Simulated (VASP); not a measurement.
# EuO (ae) (Fm-3m) in VASP: further runs

The runs below take EuO (ae) through single point, relaxation of cell and atoms, with PBE.

Everything below comes from runs of VASP 6.6.1. Logs are shortened: lines on timing, memory, paths and dates and some standing lists are left out, and cuts for length are marked.

**Experimental background.**

From a printed reference work, monograph, for a bulk crystal of EuO at 300 K: band gap 1.115 eV (optical).

How close the calculation comes is told below.

## Step 1: The cell of the first run

Symmetry: Fm-3m, No. 225, cubic system. Conventional cell: a = 5.064 Å, b = 5.064 Å, c = 5.064 Å, α = 90.00°, β = 90.00°, γ = 90.00°. Eu (site symmetry m-3m) has 6 O at 2.53 Å within 3.3 Å. O (site symmetry m-3m) has 6 Eu at 2.53 Å within 3.3 Å.

## Step 2: Single point, PBE, collinear spin, ferromagnetic start

The input, INCAR:

```
SYSTEM = EuO
PREC = Accurate ; ENCUT = 600
EDIFF = 1E-6 ; ISMEAR = 0
SIGMA = 0.1 ; LREAL = .False.
LASPH = .True. ; NELM = 200
ALGO = Normal ; ISIF = 2
LWAVE = .False. ; LCHARG = .True.
ISPIN = 2 ; MAGMOM = 7.24 0
LORBIT = 11 ; LMAXMIX = 6
GGA = PE ; LELF = .True.
LVHAR = .True. ; NBANDS = 22
GGA_COMPAT = .False.
```

The input, KPOINTS:

```
regular mesh
0
Gamma
  14 14 14
  0 0 0
```

The input, POSCAR:

```
EuO
1.0
    0.0000000000      2.5320197653      2.5320197653
    2.5320197653      0.0000000000      2.5320197653
    2.5320197653      2.5320197653      0.0000000000
Eu O
1 1
Direct
    0.0000000000      0.0000000000      0.0000000000
    0.5000000000      0.5000000000      0.5000000000
```

Potentials or basis: VASP PAW PBE potentials, release 64 (Eu, O).

Command:

```console
> cat potpaw_PBE.64/Eu/POTCAR potpaw_PBE.64/O/POTCAR > POTCAR
> mpirun -np 1 vasp_std > vasp.out
```

OUTCAR:

```text
SYSTEM = EuO
   PREC = Accurate
   ENCUT = 600
   EDIFF = 1E-6
   ISMEAR = 0
   LREAL = .False.
   LASPH = .True.
   NELM = 200
   ISIF = 2
   ISPIN = 2
   LORBIT = 11
   GGA = PE

 ion  position               nearest neighbor table
   1  0.000  0.000  0.000-   2 2.53   2 2.53   2 2.53   2 2.53   2 2.53   2 2.53
   2  0.500  0.500  0.500-   1 2.53   1 2.53   1 2.53   1 2.53   1 2.53   1 2.53

  LATTYP: Found a face centered cubic cell.
 ALAT       =     5.0640395306

  Lattice vectors:

 A1 = (   0.0000000000,   2.5320197653,   2.5320197653)
 A2 = (   2.5320197653,   0.0000000000,   2.5320197653)
 A3 = (   2.5320197653,   2.5320197653,   0.0000000000)

Analysis of symmetry for initial positions (statically):
=====================================================================
 Subroutine PRICEL returns:
 Original cell was already a primitive cell.

 Routine SETGRP: Setting up the symmetry group for a
 face centered cubic supercell.

 Subroutine GETGRP returns: Found 48 space group operations
 (whereof 48 operations were pure point group operations)
 out of a pool of 48 trial point group operations.

The static configuration has the point symmetry O_h .

Analysis of symmetry for dynamics (positions and initial velocities):
=====================================================================
 Subroutine PRICEL returns:
 Original cell was already a primitive cell.

 Routine SETGRP: Setting up the symmetry group for a
 face centered cubic supercell.

 Subroutine GETGRP returns: Found 48 space group operations
 (whereof 48 operations were pure point group operations)
 out of a pool of 48 trial point group operations.

The dynamic configuration has the point symmetry O_h .

Analysis of structural, dynamic, and magnetic symmetry:
=====================================================================
 Subroutine PRICEL returns:
 Original cell was already a primitive cell.

 Routine SETGRP: Setting up the symmetry group for a
 face centered cubic supercell.

 Subroutine GETGRP returns: Found 48 space group operations
 (whereof 48 operations were pure point group operations)
 out of a pool of 48 trial point group operations.

The overall configuration has the point symmetry O_h .

 Subroutine INISYM returns: Found 48 space group operations
 (whereof 48 operations are pure point group operations),
 and found     1 'primitive' translations

----------------------------------------------------------------------------------------

                                     Primitive cell

  volume of cell :      32.4662

  direct lattice vectors                    reciprocal lattice vectors
     0.000000000  2.532019765  2.532019765    -0.197470812  0.197470812  0.197470812
     2.532019765  0.000000000  2.532019765     0.197470812 -0.197470812  0.197470812
     2.532019765  2.532019765  0.000000000     0.197470812  0.197470812 -0.197470812

  length of vectors
     3.580816692  3.580816692  3.580816692     0.342029480  0.342029480  0.342029480

  position of ions in fractional coordinates (direct lattice)
     0.000000000  0.000000000  0.000000000
     0.500000000  0.500000000  0.500000000

  ion indices of the primitive-cell ions
   primitive index   ion index
                 1           1
                 2           2

----------------------------------------------------------------------------------------

 KPOINTS: regular mesh

Automatic generation of k-mesh.
 Grid dimensions read from file:
 generate k-points for:   14   14   14

 Generating k-lattice:

  Cartesian coordinates                     Fractional coordinates (reciprocal lattice)
    -0.014105058  0.014105058  0.014105058     0.071428571  0.000000000  0.000000000
     0.014105058 -0.014105058  0.014105058     0.000000000  0.071428571  0.000000000
     0.014105058  0.014105058 -0.014105058     0.000000000  0.000000000  0.071428571

  Length of vectors
     0.024430677  0.024430677  0.024430677

  Shift w.r.t. Gamma in fractional coordinates (k-lattice)
     0.000000000  0.000000000  0.000000000

 Subroutine IBZKPT returns following result:
 ===========================================

 Found    104 irreducible k-points:

 Following reciprocal coordinates:
            Coordinates               Weight
  0.000000  0.000000  0.000000      1.000000
  0.071429  0.000000  0.000000      8.000000
  0.142857  0.000000  0.000000      8.000000
  0.214286  0.000000  0.000000      8.000000
  0.285714  0.000000  0.000000      8.000000
  0.357143  0.000000  0.000000      8.000000
[... 16 lines left out ...]
  0.214286  0.142857  0.000000     24.000000
  0.285714  0.142857  0.000000     24.000000
 [... further k-points ...]
   k-points           NKPTS =    104   k-points in BZ     NKDIM =    104   number of bands    NBANDS=     22
   number of dos      NEDOS =    301   number of ions     NIONS =      2
   total plane-waves  NPLWV =  27000
   dimension x,y,z NGX =    30 NGY =   30 NGZ =   30
   dimension x,y,z NGXF=    60 NGYF=   60 NGZF=   60
   ions per type =               1   1
   NGX,Y,Z   is equivalent  to a cutoff of  13.93, 13.93, 13.93 a.u.
   NGXF,Y,Z  is equivalent  to a cutoff of  27.86, 27.86, 27.86 a.u.
 SYSTEM =  EuO
   PREC   = accura    normal or accurate (medium, high low for compatibility)
   ISTART =      0    job   : 0-new  1-cont  2-samecut
   ICHARG =      2    charge: 1-file 2-atom 10-const
   ISPIN  =      2    spin polarized calculation?
   LNONCOLLINEAR =      F non collinear calculations
   LSORBIT =      F    spin-orbit coupling
   LASPH  =      T    aspherical Exc in radial PAW
   ENCUT  =  600.0 eV  44.10 Ry    6.64 a.u.   7.15  7.15  7.15*2*pi/ulx,y,z
   NELM   =    200;   NELMIN=  2; NELMDL= -5     # of ELM steps
   EDIFF  = 0.1E-05   stopping-criterion for ELM
   LREAL  =      F    real-space projection
   EDIFFG = 0.1E-04   stopping-criterion for IOM
   NSW    =      0    number of steps for IOM
   IBRION =     -1    ionic relax: 0-MD 1-quasi-New 2-CG
   NFREE  =      0    steps in history (QN), initial steepest desc. (CG)
   ISIF   =      2    stress and relaxation
   ISYM   =      2    0-nonsym 1-usesym 2-fastsym
   POTIM  = 0.5000    time-step for ionic-motion
   TEBEG  =    0.0;   TEEND  =   0.0 temperature during run
   PSTRESS=    0.0 pullay stress
   NELECT =      23.0000    total number of electrons
[... 17 lines left out ...]
   LEPSILON=     F    determine dielectric tensor
   LRPA    =     F    only Hartree local field effects (RPA)
 spin polarized calculation
 Gauss-broadening in eV      SIGMA  =   0.10
  energy-cutoff  :      600.00
  volume of cell :       32.47
 maximum number of plane-waves:      1106
 NGX is ok and might be reduce to    30
   NGX = 15   NGY = 15   NGZ = 15

 number of electron      23.0000000 magnetization       6.9422426

 Free energy of the ion-electron system (eV)
  ---------------------------------------------------
  ext. energy  EPLUGINS =         0.00000000
  ---------------------------------------------------
  free energy    TOTEN  =       -22.04538352 eV

  energy without entropy =      -22.03882297  energy(sigma->0) =      -22.04210325

 E-fermi :   5.0082     XC(G=0): -11.1227

 val. band max:        4.9948555237   @ k =  -0.0714   0.0714   0.0000
 cond. band min:       5.0128211138   @ k =   0.4286   0.3571   0.0000
 fundamental gap:      0.0179655901
 Fermi energy:         5.0082246591

 spin component 1

 k-point     1 :       0.0000    0.0000    0.0000
  band No.  band energies     occupation
      1     -36.5129      1.00000
      2     -14.8518      1.00000
      3     -14.8518      1.00000
      4     -14.8518      1.00000
      5     -13.9110      1.00000
      6       0.9943      1.00000
[... 14 lines left out ...]
     21       8.9489      0.00000
     22      14.2278      0.00000

 k-point     2 :       0.0714    0.0000    0.0000
  band No.  band energies     occupation
      1     -36.5073      1.00000
      2     -15.0789      1.00000
      3     -14.8568      1.00000
      4     -14.8568      1.00000
      5     -13.6981      1.00000
      6       0.8172      1.00000
[... 14 lines left out ...]
     21       9.1247      0.00000
     22      14.5463      0.00000

 k-point     3 :       0.1429    0.0000    0.0000
  band No.  band energies     occupation
      1     -36.4917      1.00000
      2     -15.4990      1.00000
      3     -14.8707      1.00000
      4     -14.8707      1.00000
      5     -13.3179      1.00000
      6       0.3941      1.00000
[... 14 lines left out ...]
     21       9.6048      0.00000
     22      15.4204      0.00000
[... 476 lines left out ...]
 k-point    23 :       0.2143    0.1429    0.0000
  band No.  band energies     occupation
      1     -36.4679      1.00000
      2     -15.7574      1.00000
      3     -14.9632      1.00000
      4     -14.9520      1.00000
      5     -13.0745      1.00000
      6      -0.2001      1.00000
[... 14 lines left out ...]
     21      10.7778      0.00000
     22      16.6886      0.00000

 k-point    24 :       0.2857    0.1429    0.0000
  band No.  band energies     occupation
      1     -36.4459      1.00000
      2     -16.0527      1.00000
      3     -14.9936      1.00000
      4     -14.9742      1.00000
      5     -12.8730      1.00000
      6      -0.4141      1.00000
[... 14 lines left out ...]
     21      11.3642      0.00000
     22      17.7323      0.00000

 [... further k-points ...]

 spin component 2

 k-point     1 :       0.0000    0.0000    0.0000
  band No.  band energies     occupation
      1     -33.4785      1.00000
      2     -13.9807      1.00000
      3     -12.5618      1.00000
      4     -12.5618      1.00000
      5     -12.5618      1.00000
      6       1.0835      1.00000
[... 14 lines left out ...]
     21      10.0741      0.00000
     22      16.1873      0.00000

 k-point     2 :       0.0714    0.0000    0.0000
  band No.  band energies     occupation
      1     -33.4714      1.00000
      2     -14.1314      1.00000
      3     -12.5670      1.00000
      4     -12.5670      1.00000
      5     -12.4336      1.00000
      6       0.9339      1.00000
[... 14 lines left out ...]
     21      10.2893      0.00000
     22      16.4590      0.00000

 k-point     3 :       0.1429    0.0000    0.0000
  band No.  band energies     occupation
      1     -33.4513      1.00000
      2     -14.4662      1.00000
      3     -12.5814      1.00000
      4     -12.5814      1.00000
      5     -12.1623      1.00000
      6       0.5641      1.00000
[... 14 lines left out ...]
     21      10.7854      0.00000
     22      17.2317      0.00000
[... 476 lines left out ...]
 k-point    23 :       0.2143    0.1429    0.0000
  band No.  band energies     occupation
      1     -33.4208      1.00000
      2     -14.6943      1.00000
      3     -12.6971      1.00000
      4     -12.6847      1.00000
      5     -11.9609      1.00000
      6      -0.0517      1.00000
[... 14 lines left out ...]
     21      11.8152      0.00000
     22      18.4041      0.00000

 k-point    24 :       0.2857    0.1429    0.0000
  band No.  band energies     occupation
      1     -33.3926      1.00000
      2     -14.9489      1.00000
      3     -12.7317      1.00000
      4     -12.7072      1.00000
      5     -11.8410      1.00000
      6      -0.2314      1.00000
[... 14 lines left out ...]
     21      12.4296      0.00000
     22      19.4016      0.00000

 [... further k-points ...]

------------------------ aborting loop because EDIFF is reached ----------------------------------------

  FORCE on cell =-STRESS in cart. coord.  units (eV):
  Direction    XX          YY          ZZ          XY          YZ          ZX
  --------------------------------------------------------------------------------------
  -------------------------------------------------------------------------------------
  Total       -0.0736362     -0.0736362     -0.0736362     -0.0000000     -0.0000000      0.0000000
  in kB       -3.6338830     -3.6338830     -3.6338830     -0.0000000     -0.0000000      0.0000000
  external PRESSURE =      -3.6338830 kB  Pullay stress =       0.0000000 kB

 VOLUME and BASIS-vectors are now :
 -----------------------------------------------------------------------------
  energy-cutoff  :      600.00
  volume of cell :       32.47
      direct lattice vectors                 reciprocal lattice vectors
     0.000000000  2.532019765  2.532019765    -0.197470812  0.197470812  0.197470812
     2.532019765  0.000000000  2.532019765     0.197470812 -0.197470812  0.197470812
     2.532019765  2.532019765  0.000000000     0.197470812  0.197470812 -0.197470812

 POSITION                                       TOTAL-FORCE (eV/Angst)
 -----------------------------------------------------------------------------------
      0.00000      0.00000      0.00000        -0.000000      0.000000     -0.000000
      2.53202      2.53202      2.53202         0.000000     -0.000000      0.000000
 -----------------------------------------------------------------------------------
    total drift:                                0.000000      0.000000      0.000000

  FREE ENERGIE OF THE ION-ELECTRON SYSTEM (eV)
  ---------------------------------------------------
  free  energy   TOTEN  =       -22.0453835210 eV

  energy  without entropy=      -22.0388229726  energy(sigma->0) =      -22.04210325

 total charge

# of ion       s       p       d       f       tot
--------------------------------------------------
    1        2.033   5.768   0.427   6.599  14.827
    2        1.552   3.410   0.000   0.000   4.962
--------------------------------------------------
tot          3.585   9.178   0.427   6.599  19.789

 magnetization (x)

# of ion       s       p       d       f       tot
--------------------------------------------------
    1       -0.012  -0.105   0.148   6.541   6.572
    2       -0.004  -0.092   0.000   0.000  -0.096
--------------------------------------------------
tot         -0.017  -0.196   0.148   6.541   6.476
```

Wall time 2 min (1 thread of Intel Xeon 6975P-C (Granite Rapids), shared host); peak memory 0.31 GiB.

Results:

```yaml
Free_energy: -22.0454 eV
Pressure: -0.4 GPa
Net_moment: 6.94 μB per cell
Site_moments: Eu +6.57; O -0.10 μB
Valence_electrons_inside_the_program's_atomic_spheres: Eu 14.83; O 4.96
```

Levels at points of the mesh, in eV from the Fermi level:
Spin up:
| k point | band 11 | band 12 | band 13 | band 14 | band 15 | band 16 | band 17 | band 18 | band 19 | band 20 |
| --- | --- | --- | --- | --- | --- | --- | --- | --- | --- | --- |
| (0.00, 0.00, 0.00) | -0.27 | -0.27 | -0.21 | 0.07 | 0.07 | 0.07 | 1.60 | 1.60 | 1.60 | 3.94 |
| (0.50, 0.00, 0.00) | -0.53 | -0.31 | -0.31 | -0.29 | -0.26 | 2.31 | 4.49 | 4.49 | 5.01 | 7.95 |
| (0.50, 0.50, 0.00) | -0.43 | -0.40 | -0.40 | -0.32 | -0.05 | -0.05 | 3.63 | 5.91 | 6.84 | 6.84 |
Spin down:
```
           k point  band 4  band 5  band 6  band 7  band 8  band 9  band 10  band 11  band 12  band 13
(0.00, 0.00, 0.00)  -17.57  -17.57   -3.92   -3.92   -3.92    0.89     2.71     2.71     2.71     3.61
(0.50, 0.00, 0.00)  -17.67  -16.32   -5.98   -5.07   -5.07    3.13     3.65     4.09     4.09     4.50
(0.50, 0.50, 0.00)  -18.05  -18.05   -3.86   -3.83   -3.83   -0.38     4.13     4.22     4.35     4.35
```

Caveat: spin-orbit coupling is left out, which moves the levels of the heavy elements; a cell with one magnetic atom can't hold antiferromagnetic order, which such compounds often take; without U or exact exchange the f levels are misplaced, which can close gaps and shift moments and volumes.

## Step 3: Relaxation of cell and atoms, PBE, collinear spin, ferromagnetic start

This run uses another cell than the first one, of 16.40 Å³/atom, 1.010 times its volume.

The input, INCAR:

```
SYSTEM = EuO
  PREC = Accurate
  ENCUT = 600
  EDIFF = 1E-7
  ISMEAR = 0
  SIGMA = 0.1
  LREAL = .FALSE.
  LASPH = .TRUE.
  NELM = 200
  ALGO = Normal
  ISIF = 3
  LWAVE = .FALSE.
  LCHARG = .FALSE.
  ISPIN = 2
  MAGMOM = 7.24 0
  LORBIT = 11
  LMAXMIX = 6
  GGA = PE
  IBRION = 2
  NSW = 50
  EDIFFG = -0.003
  GGA_COMPAT = .FALSE.
  NELMIN = 4
```

The input, KPOINTS:

```
Automatic mesh
0
G
  14 14 14
  0 0 0
```

The input, POSCAR:

```
EuO
1.0
    0.0000000000      2.5407312417      2.5407312417
    2.5407312417      0.0000000000      2.5407312417
    2.5407312417      2.5407312417      0.0000000000
Eu O
1 1
Direct
    0.0000000000      0.0000000000      0.0000000000
    0.5000000000      0.5000000000      0.5000000000
```

Potentials or basis: VASP PAW PBE potentials, release 64 (Eu, O).

Command:

```console
> cat potpaw_PBE.64/Eu/POTCAR potpaw_PBE.64/O/POTCAR > POTCAR
> mpirun -np 1 vasp_std > vasp.out
```

Wall time 5.3 min (1 thread of Intel Xeon 6975P-C (Granite Rapids), shared host); peak memory 0.31 GiB.

The run converged. Its results:

```
Free energy                                           : -22.0462 eV
Relaxed volume                                        : 16.15 Å³/atom
Relaxed cell                                          : a = 3.575 Å, b = 3.575 Å, c = 3.575 Å, α = 60.00°, β = 60.00°, γ = 60.00°
Space group after relaxing (to 0.05 Å)                : Fm-3m (No. 225)
Energy gained by relaxing                             : 1.2 meV/atom
Ionic steps                                           : 3
Pressure after relaxing                               : 0.0 GPa
Net moment                                            : 6.94 μB per cell
Site moments                                          : Eu +6.57; O -0.10 μB
Valence electrons inside the program's atomic spheres : Eu 14.83; O 4.96
```

Step by step:
| step | energy change (eV) | largest force (eV/Å) | pressure (GPa) | volume (Å³) |
| --- | --- | --- | --- | --- |
| 1 | 0.0000 | 0.0000 | -1.43 | 32.80 |
| 2 | -0.0020 | 0.0000 | 0.59 | 32.11 |
| 3 | -0.0023 | 0.0000 | 0.00 | 32.30 |

Final structure:
```
CELL_PARAMETERS angstrom
0.00000 2.52760 2.52760
2.52760 0.00000 2.52760
2.52760 2.52760 0.00000
ATOMIC_POSITIONS crystal
Eu 0.00000 0.00000 0.00000
O 0.50000 0.50000 0.50000
```

Levels at points of the mesh, in eV from the Fermi level:
Spin up:
```tsv
k point	band 11	band 12	band 13	band 14	band 15	band 16	band 17	band 18	band 19
(0.00, 0.00, 0.00)	-0.27	-0.27	-0.18	0.07	0.07	0.07	1.60	1.60	1.60
(0.50, 0.00, 0.00)	-0.54	-0.31	-0.31	-0.29	-0.26	2.32	4.51	4.51	5.04
(0.50, 0.50, 0.00)	-0.43	-0.40	-0.40	-0.32	-0.05	-0.05	3.66	5.93	6.89
```
Spin down:
| k point | band 4 | band 5 | band 6 | band 7 | band 8 | band 9 | band 10 | band 11 | band 12 | band 13 |
| --- | --- | --- | --- | --- | --- | --- | --- | --- | --- | --- |
| (0.00, 0.00, 0.00) | -17.56 | -17.56 | -3.94 | -3.94 | -3.94 | 0.92 | 2.71 | 2.71 | 2.71 | 3.60 |
| (0.50, 0.00, 0.00) | -17.67 | -16.30 | -6.01 | -5.09 | -5.09 | 3.14 | 3.65 | 4.08 | 4.08 | 4.49 |
| (0.50, 0.50, 0.00) | -18.05 | -18.05 | -3.86 | -3.84 | -3.84 | -0.40 | 4.13 | 4.21 | 4.34 | 4.34 |

Caveat: spin-orbit coupling is left out, which moves the levels of the heavy elements; a cell with one magnetic atom can't hold antiferromagnetic order, which such compounds often take; without U or exact exchange the f levels are misplaced, which can close gaps and shift moments and volumes. The state reached can hang on the start; a lower one may exist.

## Step 4: Comparison with measurements

Step 2. Against the measured gap of EuO, 1.115 eV (optical; 300 K; a printed reference work, monograph), the calculated 0.00 eV is off by -1.11 eV. So large a miss can be the level of theory's own, or it may mean another phase, state or a wrong row. Spin-orbit coupling on Eu is left out. The value is that of PBE on a finite k mesh, which can miss the band edges, without temperature or zero-point motion. Semilocal functionals fall short of measured gaps as a rule. The run's magnetic order (collinear spin, ferromagnetic start) needn't be the measured crystal's.
